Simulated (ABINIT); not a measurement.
Runs of ABINIT 10.8.3 (patched build) on InTe. Symmetry: Fm-3m, No. 225, cubic system. Conventional cell: a = 6.160 Å, b = 6.160 Å, c = 6.160 Å, α = 90.00°, β = 90.00°, γ = 90.00°. Te (site symmetry m-3m) has 6 In at 3.08 Å as nearest neighbours. In (site symmetry m-3m) has 6 Te at 3.08 Å as nearest neighbours. 

```tsv
task	level	potentials or basis	spin	k mesh	cutoff (eV)	fine-grid cutoff	mesh quality	gap on the mesh (eV)	pressure (GPa)	V0 of scaled cells (Å³/atom)	B0 (GPa)
band structure	PBE	JTH PAW PBE v2.0 sp	SOC, no magnetisation	8 × 8 × 8	408	816.342 eV	not flagged	none	-	-	-
single point	PBEsol	JTH PAW PBE v2.0	off	3 × 3 × 3	599	1197.3 eV	coarse	none	(b)	-	-
band structure	LDA	JTH PAW LDA v2.0 sp	SOC, no magnetisation	8 × 8 × 8	408	816.342 eV	not flagged	none	-1.0	-	-
band structure	AM05	JTH PAW PBE v2.0	SOC, no magnetisation	8 × 8 × 8	599	1197.3 eV	not flagged	none	0.5	-	-
band structure	WC	JTH PAW PBE v2.0	off	8 × 8 × 8	599	1197.3 eV	not flagged	none	0.2	-	-
band structure	LDA	JTH PAW LDA v2.0	off	8 × 8 × 8	463	925.187 eV	not flagged	none	-	-	-
equation of state	revPBE+D3(BJ)	JTH PAW PBE v2.0	off	8 × 8 × 8	599	1197.3 eV	not flagged	-	-	(c)	48
equation of state	LDA	JTH PAW LDA v2.0	off	8 × 8 × 8	626	1224.51 eV	not flagged	-	-	(a)	53
```

Alike in all rows: cell as given; smearing fermi-dirac 0.05 eV.

**Question.** Fill in the values left out.

**Answer.** (a) 28.43; (b) 0.4; (c) 29.19.

Caveats: some runs use coarse meshes; the PAW data sets were made with another functional, which shifts forces and pressure a little (some runs); this set keeps more shells in the core, which shifts pressures and gaps (some runs); spin-orbit coupling is left out, which moves the levels of the heavy elements (some runs); pressures at fixed basis lie under the slope of the energies (some runs).

A k mesh can miss the band edges, and rows without SOC leave out spin-orbit coupling on In, Te.

A gap of «none» marks a metal or a gap under the smearing width.

The runs don't all hold the same shells in valence.

Timing: 8 timed runs behind this (inputs of 2 atoms) took 11 s to 6.7 min of wall time each (median 2.3 min), on one thread of Arm Neoverse V1. Among them: PBEsol single point, 11 s; LDA band structure, 76 s; PBE band structure with spin-orbit coupling, 2.1 min; LDA band structure with spin-orbit coupling, 2.4 min; revPBE+D3(BJ) equation of state, 2.6 min; AM05 band structure with spin-orbit coupling, 6.7 min. Launch command: `abinit run.abi > log 2>&1`. Each time covers all that its run computed. The hosts were shared, so the times are rough.
